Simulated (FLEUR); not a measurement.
## EuS under changes of volume

One of the cells (26.424 Å³/atom); the others are scaled copies at fixed shape and fractional positions:

```
Eu S
1.0
     0.00000    2.97850    2.97850
     2.97850    0.00000    2.97850
     2.97850    2.97850    0.00000
Eu S
1 1
Direct
  0.00000 0.00000 0.00000
  0.50000 0.50000 0.50000
```

```yaml
Program: FLEUR MaX-R8.1 (later development tree)
Functional: PBEsol
Potentials_or_basis: all-electron
Basis: FLAPW
Kmax: 4.52 1/bohr
k_mesh: 8 × 8 × 8
Occupations: fermi-dirac, width 0.05 eV
Spin: collinear spin, ferromagnetic start
Starting_moments: "[7.0, 0.0] μB"
```

```tsv
volume (Å³/atom)	energy over the lowest point (meV/atom)	moment (μB per cell)
24.838	0.00	6.96
25.367	10.85	6.96
25.895	24.64	6.97
26.424	41.02	6.98
26.952	59.66	6.98
27.481	80.31	6.99
28.009	?	?
```

What does the run at 28.009 Å³/atom give?

Energy over the lowest point 102.76 meV/atom; moment 6.99 μB per cell.

Worked out: A Birch-Murnaghan fit of order 3 (a polynomial in V^(-2/3)) to the other rows has no minimum within the range. It gives 102.66 meV/atom at 28.009 Å³/atom, against the run's 102.76. A straight line through the other rows of the moment, of slope 0.0119 μB per Å³/atom, extrapolates to 7.00 μB, against the run's 6.99.

Energies are extrapolated to zero smearing.

Caveats: a cell with one magnetic atom can't hold antiferromagnetic order, which such compounds often take; without U or exact exchange the f levels are misplaced, which can close gaps and shift moments and volumes.

Cost: 7 timed runs behind this (PBEsol equation of state; inputs of 2 atoms) needed 3.6 to 4.1 min of wall time each (median 3.8 min), on one thread of Arm Neoverse V1. Launch command: `inpgen -f crystal.txt -profile fastHighL; fleur_MPI`. The hosts were shared with other jobs, which can slow a run.
